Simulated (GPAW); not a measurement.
# AlCo (Pm-3m) in GPAW: notebook

Runs on AlCo. Level: PBEsol. Tasks: relaxation of cell and atoms.

All numbers are computed with GPAW 26.7.0; they aren't measurements. Logs are shortened: lines on timing, memory, paths and dates and some standing lists are left out, and cuts for length are marked. The log counts tension as positive stress, the text compression.

## Step 1: The structure

The structure is cubic, space group Pm-3m (No. 221). The conventional cell has a = 2.819 Å, b = 2.819 Å, c = 2.819 Å, α = 90.00°, β = 90.00°, γ = 90.00°. Co (site symmetry m-3m) has 8 Al at 2.44 Å as nearest neighbours. Al (site symmetry m-3m) is surrounded by 8 Co at 2.44 Å.

The cell is a database's computed one.

## Step 2: Relaxation of cell and atoms, PBEsol, collinear spin, ferromagnetic start, target pressure 20 GPa, at which the enthalpy is minimised

Contents of run.py:

```python
from ase import Atoms
from ase.filters import FrechetCellFilter
from ase.io import write
from ase.optimize import BFGS
from ase.units import GPa
from gpaw import GPAW, PW, setup_paths

setup_paths.insert(0, '.')

atoms = Atoms(['Co', 'Al'],
              cell=[[2.81940321, 0.0, 0.0],
                    [0.0, 2.81940321, 0.0],
                    [0.0, 0.0, 2.81940321]],
              scaled_positions=[[0.5, 0.5, 0.5],
                                [0.0, 0.0, 0.0]],
              pbc=True)
atoms.set_initial_magnetic_moments([2.0, 0.0])

calc = GPAW(mode=PW(600),
            xc='PBEsol',
            kpts={'size': (9, 9, 9), 'gamma': True},
            occupations={'name': 'fermi-dirac', 'width': 0.05},
            nbands=15,
            convergence={'density': 1e-05, 'forces': 0.0001},
            maxiter=150,
            txt='gpaw.txt')
atoms.calc = calc
opt = BFGS(FrechetCellFilter(atoms, scalar_pressure=20 * GPa), trajectory='relax.traj', logfile='-')
done = opt.run(fmax=0.02, steps=60)
calc.write('gs.gpw')
write('result.traj', atoms)
print('Converged:', done)
print('Cell:', atoms.cell.cellpar().round(4))
print('Volume:', round(atoms.get_volume(), 4))
print(atoms.get_scaled_positions().round(5))
```

Potentials or basis: PAW data sets generated in the run's folder for this functional, pw.

The run is started by

```console
$ gpaw-setup -f PBEsol Al Co
$ OMP_NUM_THREADS=1 python run.py
```

gpaw.txt:

```text
__  _  _
 | _ |_)|_||  |
 |__||  | ||/\| - 26.7.0

Input parameters:
  mode=PW(ecut=600.0),
  convergence={'density': 1e-05, 'forces': 0.0001},
  kpts=MonkhorstPack(size=(9, 9, 9), gamma=True),
  maxiter=150,
  nbands=15,
  occupations=Occupations(name='fermi-dirac', width=0.05),
  xc=XC(name='PBEsol')

Diagonalizing LCAO Hamiltonian
Converting LCAO to pw mode
   .------.
  /|      |
 * |  Co  |
 | .------.
 |/      /
 Al-----*

Atoms  # Å, Bohr magnetons
|   | symbol |        x |        y |        z |    initial magnetic moments |
|---|--------|----------|----------|----------|-----------------------------|
| 0 |     Co | 1.409702 | 1.409702 | 1.409702 | ( 0.0000,  0.0000,  2.0000) |
| 1 |     Al | 0.000000 | 0.000000 | 0.000000 | ( 0.0000,  0.0000,  0.0000) |

Unit cell  # Å
| periodic |        x |        y |        z |  lengths |    angles |
|----------|----------|----------|----------|----------|-----------|
|      yes | 2.819403 | 0.000000 | 0.000000 | 2.819403 | 90.000000 |
|      yes | 0.000000 | 2.819403 | 0.000000 | 2.819403 | 90.000000 |
|      yes | 0.000000 | 0.000000 | 2.819403 | 2.819403 | 90.000000 |

Number of symmetries: 48
Symmetry operations  # r_c * U_cc + t_c -> r_c
|    | kind |            matrix            |
|----|------|------------------------------|
|  0 |  E   |  1, 0, 0,  0, 1, 0,  0, 0, 1 |
|  1 |  σ   |  1, 0, 0,  0, 1, 0,  0, 0,-1 |
|  2 |  σ   |  1, 0, 0,  0, 0, 1,  0, 1, 0 |
|  3 |  C4  |  1, 0, 0,  0, 0, 1,  0,-1, 0 |
|  4 |  C4  |  1, 0, 0,  0, 0,-1,  0, 1, 0 |
|  5 |  σ   |  1, 0, 0,  0, 0,-1,  0,-1, 0 |
|  6 |  σ   |  1, 0, 0,  0,-1, 0,  0, 0, 1 |
|  7 |  C2  |  1, 0, 0,  0,-1, 0,  0, 0,-1 |
|  8 |  σ   |  0, 1, 0,  1, 0, 0,  0, 0, 1 |
|  9 |  C2  |  0, 1, 0,  1, 0, 0,  0, 0,-1 |
| 10 |  C3  |  0, 1, 0,  0, 0, 1,  1, 0, 0 |
| 11 |  S6  |  0, 1, 0,  0, 0, 1, -1, 0, 0 |
| 12 |  S6  |  0, 1, 0,  0, 0,-1,  1, 0, 0 |
| 13 |  C3  |  0, 1, 0,  0, 0,-1, -1, 0, 0 |
| 14 |  C4  |  0, 1, 0, -1, 0, 0,  0, 0, 1 |
| 15 |  S4  |  0, 1, 0, -1, 0, 0,  0, 0,-1 |
| 16 |  C3  |  0, 0, 1,  1, 0, 0,  0, 1, 0 |
| 17 |  S6  |  0, 0, 1,  1, 0, 0,  0,-1, 0 |
| 18 |  σ   |  0, 0, 1,  0, 1, 0,  1, 0, 0 |
| 19 |  C4  |  0, 0, 1,  0, 1, 0, -1, 0, 0 |
| 20 |  C2  |  0, 0, 1,  0,-1, 0,  1, 0, 0 |
| 21 |  S4  |  0, 0, 1,  0,-1, 0, -1, 0, 0 |
[... 223 lines left out ...]
No gap
No difference between direct/indirect transitions

Stress tensor  # eV/Ang^3
|         x |         y |         z |
|-----------|-----------|-----------|
| -0.009199 |  0.000000 |  0.000000 |
|  0.000000 | -0.009199 |  0.000000 |
|  0.000000 |  0.000000 | -0.009199 |

Forces  # eV/Ang
|       x |       y |        z |
|---------|---------|----------|
| 0.00000 | 0.00000 |  0.00000 |  # Co   0
| 0.00000 | 0.00000 | -0.00000 |  # Al   1

Interpolating wave functions to new cell

           Co

       Al

Atoms  # Å, Bohr magnetons
|   | symbol |        x |        y |         z |    initial magnetic moments |
|---|--------|----------|----------|-----------|-----------------------------|
| 0 |     Co | 1.396715 | 1.396715 |  1.396715 | ( 0.0000,  0.0000,  0.0000) |
| 1 |     Al | 0.000000 | 0.000000 | -0.000000 | ( 0.0000,  0.0000,  0.0000) |

Unit cell  # Å
| periodic |         x |         y |        z |  lengths |    angles |
|----------|-----------|-----------|----------|----------|-----------|
|      yes |  2.793429 | -0.000000 | 0.000000 | 2.793429 | 90.000000 |
|      yes | -0.000000 |  2.793429 | 0.000000 | 2.793429 | 90.000000 |
|      yes |  0.000000 |  0.000000 | 2.793429 | 2.793429 | 90.000000 |

Number of symmetries: 48
Symmetry operations  # r_c * U_cc + t_c -> r_c
|    | kind |            matrix            |
|----|------|------------------------------|
|  0 |  E   |  1, 0, 0,  0, 1, 0,  0, 0, 1 |
|  1 |  σ   |  1, 0, 0,  0, 1, 0,  0, 0,-1 |
|  2 |  σ   |  1, 0, 0,  0, 0, 1,  0, 1, 0 |
|  3 |  C4  |  1, 0, 0,  0, 0, 1,  0,-1, 0 |
|  4 |  C4  |  1, 0, 0,  0, 0,-1,  0, 1, 0 |
|  5 |  σ   |  1, 0, 0,  0, 0,-1,  0,-1, 0 |
|  6 |  σ   |  1, 0, 0,  0,-1, 0,  0, 0, 1 |
|  7 |  C2  |  1, 0, 0,  0,-1, 0,  0, 0,-1 |
|  8 |  σ   |  0, 1, 0,  1, 0, 0,  0, 0, 1 |
|  9 |  C2  |  0, 1, 0,  1, 0, 0,  0, 0,-1 |
| 10 |  C3  |  0, 1, 0,  0, 0, 1,  1, 0, 0 |
| 11 |  S6  |  0, 1, 0,  0, 0, 1, -1, 0, 0 |
| 12 |  S6  |  0, 1, 0,  0, 0,-1,  1, 0, 0 |
| 13 |  C3  |  0, 1, 0,  0, 0,-1, -1, 0, 0 |
| 14 |  C4  |  0, 1, 0, -1, 0, 0,  0, 0, 1 |
| 15 |  S4  |  0, 1, 0, -1, 0, 0,  0, 0,-1 |
| 16 |  C3  |  0, 0, 1,  1, 0, 0,  0, 1, 0 |
| 17 |  S6  |  0, 0, 1,  1, 0, 0,  0,-1, 0 |
| 18 |  σ   |  0, 0, 1,  0, 1, 0,  1, 0, 0 |
| 19 |  C4  |  0, 0, 1,  0, 1, 0, -1, 0, 0 |
| 20 |  C2  |  0, 0, 1,  0,-1, 0,  1, 0, 0 |
| 21 |  S4  |  0, 0, 1,  0,-1, 0, -1, 0, 0 |
[... 220 lines left out ...]
No gap
No difference between direct/indirect transitions

Stress tensor  # eV/Ang^3
|         x |         y |         z |
|-----------|-----------|-----------|
| -0.046478 | -0.000000 |  0.000000 |
| -0.000000 | -0.046478 |  0.000000 |
|  0.000000 |  0.000000 | -0.046478 |

Forces  # eV/Ang
|       x |       y |       z |
|---------|---------|---------|
| 0.00000 | 0.00000 | 0.00000 |  # Co   0
| 0.00000 | 0.00000 | 0.00000 |  # Al   1

Interpolating wave functions to new cell

           Co

       Al

Atoms  # Å, Bohr magnetons
|   | symbol |         x |         y |         z |    initial magnetic moments |
|---|--------|-----------|-----------|-----------|-----------------------------|
| 0 |     Co |  1.371949 |  1.371949 |  1.371949 | ( 0.0000,  0.0000,  0.0000) |
| 1 |     Al | -0.000000 | -0.000000 | -0.000000 | ( 0.0000,  0.0000,  0.0000) |

Unit cell  # Å
| periodic |         x |         y |        z |  lengths |    angles |
|----------|-----------|-----------|----------|----------|-----------|
|      yes |  2.743899 |  0.000000 | 0.000000 | 2.743899 | 90.000000 |
|      yes | -0.000000 |  2.743899 | 0.000000 | 2.743899 | 90.000000 |
|      yes | -0.000000 | -0.000000 | 2.743899 | 2.743899 | 90.000000 |

Number of symmetries: 48
Symmetry operations  # r_c * U_cc + t_c -> r_c
|    | kind |            matrix            |
|----|------|------------------------------|
|  0 |  E   |  1, 0, 0,  0, 1, 0,  0, 0, 1 |
|  1 |  σ   |  1, 0, 0,  0, 1, 0,  0, 0,-1 |
|  2 |  σ   |  1, 0, 0,  0, 0, 1,  0, 1, 0 |
|  3 |  C4  |  1, 0, 0,  0, 0, 1,  0,-1, 0 |
|  4 |  C4  |  1, 0, 0,  0, 0,-1,  0, 1, 0 |
|  5 |  σ   |  1, 0, 0,  0, 0,-1,  0,-1, 0 |
|  6 |  σ   |  1, 0, 0,  0,-1, 0,  0, 0, 1 |
|  7 |  C2  |  1, 0, 0,  0,-1, 0,  0, 0,-1 |
|  8 |  σ   |  0, 1, 0,  1, 0, 0,  0, 0, 1 |
|  9 |  C2  |  0, 1, 0,  1, 0, 0,  0, 0,-1 |
| 10 |  C3  |  0, 1, 0,  0, 0, 1,  1, 0, 0 |
| 11 |  S6  |  0, 1, 0,  0, 0, 1, -1, 0, 0 |
| 12 |  S6  |  0, 1, 0,  0, 0,-1,  1, 0, 0 |
| 13 |  C3  |  0, 1, 0,  0, 0,-1, -1, 0, 0 |
| 14 |  C4  |  0, 1, 0, -1, 0, 0,  0, 0, 1 |
| 15 |  S4  |  0, 1, 0, -1, 0, 0,  0, 0,-1 |
| 16 |  C3  |  0, 0, 1,  1, 0, 0,  0, 1, 0 |
| 17 |  S6  |  0, 0, 1,  1, 0, 0,  0,-1, 0 |
| 18 |  σ   |  0, 0, 1,  0, 1, 0,  1, 0, 0 |
| 19 |  C4  |  0, 0, 1,  0, 1, 0, -1, 0, 0 |
| 20 |  C2  |  0, 0, 1,  0,-1, 0,  1, 0, 0 |
| 21 |  S4  |  0, 0, 1,  0,-1, 0, -1, 0, 0 |
[... 230 lines left out ...]
Forces  # eV/Ang
|        x |        y |        z |
|----------|----------|----------|
| -0.00000 |  0.00000 | -0.00000 |  # Co   0
| -0.00000 | -0.00000 |  0.00000 |  # Al   1

Interpolating wave functions to new cell

           Co

       Al

Atoms  # Å, Bohr magnetons
|   | symbol |         x |         y |         z |    initial magnetic moments |
|---|--------|-----------|-----------|-----------|-----------------------------|
| 0 |     Co |  1.373852 |  1.373852 |  1.373852 | ( 0.0000,  0.0000,  0.0000) |
| 1 |     Al | -0.000000 | -0.000000 | -0.000000 | ( 0.0000,  0.0000,  0.0000) |

Unit cell  # Å
| periodic |         x |         y |         z |  lengths |    angles |
|----------|-----------|-----------|-----------|----------|-----------|
|      yes |  2.747703 |  0.000000 |  0.000000 | 2.747703 | 90.000000 |
|      yes | -0.000000 |  2.747703 | -0.000000 | 2.747703 | 90.000000 |
|      yes | -0.000000 | -0.000000 |  2.747703 | 2.747703 | 90.000000 |

Number of symmetries: 48
Symmetry operations  # r_c * U_cc + t_c -> r_c
|    | kind |            matrix            |
|----|------|------------------------------|
|  0 |  E   |  1, 0, 0,  0, 1, 0,  0, 0, 1 |
|  1 |  σ   |  1, 0, 0,  0, 1, 0,  0, 0,-1 |
|  2 |  σ   |  1, 0, 0,  0, 0, 1,  0, 1, 0 |
|  3 |  C4  |  1, 0, 0,  0, 0, 1,  0,-1, 0 |
|  4 |  C4  |  1, 0, 0,  0, 0,-1,  0, 1, 0 |
|  5 |  σ   |  1, 0, 0,  0, 0,-1,  0,-1, 0 |
|  6 |  σ   |  1, 0, 0,  0,-1, 0,  0, 0, 1 |
|  7 |  C2  |  1, 0, 0,  0,-1, 0,  0, 0,-1 |
|  8 |  σ   |  0, 1, 0,  1, 0, 0,  0, 0, 1 |
|  9 |  C2  |  0, 1, 0,  1, 0, 0,  0, 0,-1 |
| 10 |  C3  |  0, 1, 0,  0, 0, 1,  1, 0, 0 |
| 11 |  S6  |  0, 1, 0,  0, 0, 1, -1, 0, 0 |
| 12 |  S6  |  0, 1, 0,  0, 0,-1,  1, 0, 0 |
| 13 |  C3  |  0, 1, 0,  0, 0,-1, -1, 0, 0 |
| 14 |  C4  |  0, 1, 0, -1, 0, 0,  0, 0, 1 |
| 15 |  S4  |  0, 1, 0, -1, 0, 0,  0, 0,-1 |
| 16 |  C3  |  0, 0, 1,  1, 0, 0,  0, 1, 0 |
| 17 |  S6  |  0, 0, 1,  1, 0, 0,  0,-1, 0 |
| 18 |  σ   |  0, 0, 1,  0, 1, 0,  1, 0, 0 |
| 19 |  C4  |  0, 0, 1,  0, 1, 0, -1, 0, 0 |
| 20 |  C2  |  0, 0, 1,  0,-1, 0,  1, 0, 0 |
| 21 |  S4  |  0, 0, 1,  0,-1, 0, -1, 0, 0 |
[... 176 lines left out ...]
Energy contributions:
  Kinetic:          28.911016
  Coulomb:         -21.296619
  Zero:             -0.057988
  External:          0.000000
  Xc:              -21.712995
  Entropy:          -0.003502
  Spinorbit:         0.000000
  ----------------------------
  Free energy:     -14.160088
  Extrapolated:    -14.158337

dipole moment: (-4.693628, -4.693628, -4.693628)  # |e|*Ang

Total magnetic moment: (0.000000, 0.000000, 0.000000)

Local magnetic moments
|        x |        y |         z |
|----------|----------|-----------|
| 0.000000 | 0.000000 |  0.000000 |  # Co   0
| 0.000000 | 0.000000 | -0.000000 |  # Al   1

Fermi level: 11.515
Eigenvalues  # (at kpt = [0.000, 0.000, 0.000])
| band index |      eig [eV] | occ [0-1] |      eig [eV] | occ [0-1] |
|------------|---------------|-----------|---------------|-----------|
|          0 |        -0.381 |     1.000 |        -0.381 |     1.000 |
|          1 |         7.984 |     1.000 |         7.984 |     1.000 |
|          2 |         7.984 |     1.000 |         7.984 |     1.000 |
|          3 |        10.583 |     1.000 |        10.583 |     1.000 |
|          4 |        10.583 |     1.000 |        10.583 |     1.000 |
|          5 |        10.583 |     1.000 |        10.583 |     1.000 |
|          6 |        18.040 |     0.000 |        18.040 |     0.000 |
|          7 |        18.040 |     0.000 |        18.040 |     0.000 |
|          8 |        18.040 |     0.000 |        18.040 |     0.000 |
|          9 |        20.739 |     0.000 |        20.739 |     0.000 |
|         10 |        20.739 |     0.000 |        20.739 |     0.000 |
|         11 |        28.857 |     0.000 |        28.857 |     0.000 |
|         12 |        34.561 |     0.000 |        34.561 |     0.000 |
|         13 |        34.561 |     0.000 |        34.561 |     0.000 |
|         14 |        34.561 |     0.000 |        34.561 |     0.000 |

No gap
No difference between direct/indirect transitions

Stress tensor  # eV/Ang^3
|         x |         y |         z |
|-----------|-----------|-----------|
| -0.124476 | -0.000000 |  0.000000 |
| -0.000000 | -0.124476 |  0.000000 |
|  0.000000 |  0.000000 | -0.124476 |

Forces  # eV/Ang
|        x |       y |       z |
|----------|---------|---------|
|  0.00000 | 0.00000 | 0.00000 |  # Co   0
| -0.00000 | 0.00000 | 0.00000 |  # Al   1

# Writing to gs.gpw (mode='')
```

It took 90 s on 1 thread of Arm Neoverse N1, shared host; peak memory 0.2 GiB.

What came out:

| Item | Value |
| --- | --- |
| Free energy | -14.1601 eV |
| Relaxed volume | 10.37 Å³/atom |
| Relaxed cell | a = 2.748 Å, b = 2.748 Å, c = 2.748 Å, α = 90.00°, β = 90.00°, γ = 90.00° |
| Space group after relaxing (to 0.05 Å) | Pm-3m (No. 221) |
| Energy change on relaxing (the enthalpy is what falls) | +56.4 meV/atom |
| Ionic steps | 4 |
| Pressure after relaxing | 19.9 GPa |
| Band gap on the k mesh | none (metal or under the smearing width) |
| Net moment | 0.00 μB per cell |

The path:
| step | energy change (eV) | largest force (eV/Å) | pressure (GPa) | volume (Å³) |
| --- | --- | --- | --- | --- |
| 1 | 0.0000 | 0.0000 | 1.47 | 22.41 |
| 2 | 0.0196 | 0.0000 | 7.45 | 21.80 |
| 3 | 0.1243 | 0.0000 | 21.11 | 20.66 |
| 4 | 0.1129 | 0.0000 | 19.94 | 20.74 |

Final structure:
```
CELL_PARAMETERS angstrom
2.74770 0.00000 0.00000
0.00000 2.74770 0.00000
0.00000 0.00000 2.74770
ATOMIC_POSITIONS crystal
Co 0.50000 0.50000 0.50000
Al 0.00000 0.00000 0.00000
```

Caveat: each step starts from the last one's moments, so a moment once lost doesn't come back; the starting moments collapsed, and a magnetic state may lie lower; the real-space grid changes only in steps as the cell moves.

## Step 3: Relaxation of cell and atoms, PBEsol, collinear spin, ferromagnetic start, target pressure 30 GPa, at which the enthalpy is minimised

run.py: that of step 2 with these lines changed.

```diff
@@ -27,3 +27,3 @@
 atoms.calc = calc
-opt = BFGS(FrechetCellFilter(atoms, scalar_pressure=20 * GPa), trajectory='relax.traj', logfile='-')
+opt = BFGS(FrechetCellFilter(atoms, scalar_pressure=30 * GPa), trajectory='relax.traj', logfile='-')
 done = opt.run(fmax=0.02, steps=60)
```

Potentials or basis: PAW data sets generated in the run's folder for this functional, pw.

The run is started by

```console
$ gpaw-setup -f PBEsol Al Co
$ OMP_NUM_THREADS=1 python run.py
```

It took 89 s on 1 thread of Arm Neoverse N1, shared host; peak memory 0.2 GiB.

It converged, with:

- Free energy: -14.0515 eV
- Relaxed volume: 10.03 Å³/atom
- Relaxed cell: a = 2.717 Å, b = 2.717 Å, c = 2.717 Å, α = 90.00°, β = 90.00°, γ = 90.00°
- Space group after relaxing (to 0.05 Å): Pm-3m (No. 221)
- Energy change on relaxing (the enthalpy is what falls): +110.7 meV/atom
- Ionic steps: 4
- Pressure after relaxing: 29.8 GPa
- Band gap on the k mesh: none (metal or under the smearing width)
- Net moment: 0.00 μB per cell

Step by step:
```csv
step,energy change (eV),largest force (eV/Å),pressure (GPa),volume (Å³)
1,0.0000,0.0000,1.47,22.41
2,0.0397,0.0000,10.97,21.47
3,0.2529,0.0000,32.40,19.91
4,0.2214,0.0000,29.85,20.06
```

Final structure:
```xyz
2
Lattice="2.7173 0.0000 0.0000 0.0000 2.7173 0.0000 0.0000 0.0000 2.7173" Properties=species:S:1:pos:R:3 pbc="T T T"
Co    1.3587    1.3587    1.3587
Al    0.0000    0.0000    0.0000
```

Levels at points of the mesh, in eV from the Fermi level:
Spin up:
| k point | band 2 | band 3 | band 4 | band 5 | band 6 | band 7 | band 8 | band 9 | band 10 | band 11 |
| --- | --- | --- | --- | --- | --- | --- | --- | --- | --- | --- |
| (0.00, 0.00, 0.00) | -3.71 | -3.71 | -0.98 | -0.98 | -0.98 | 6.71 | 6.71 | 6.71 | 9.36 | 9.36 |
Spin down:
| k point | band 3 | band 4 | band 5 | band 6 | band 7 | band 8 | band 9 | band 10 |
| --- | --- | --- | --- | --- | --- | --- | --- | --- |
| (0.00, 0.00, 0.00) | -3.71 | -0.98 | -0.98 | -0.98 | 6.71 | 6.71 | 6.71 | 9.36 |

Caveat: each step starts from the last one's moments, so a moment once lost doesn't come back; the starting moments collapsed, and a magnetic state may lie lower; the real-space grid changes only in steps as the cell moves.
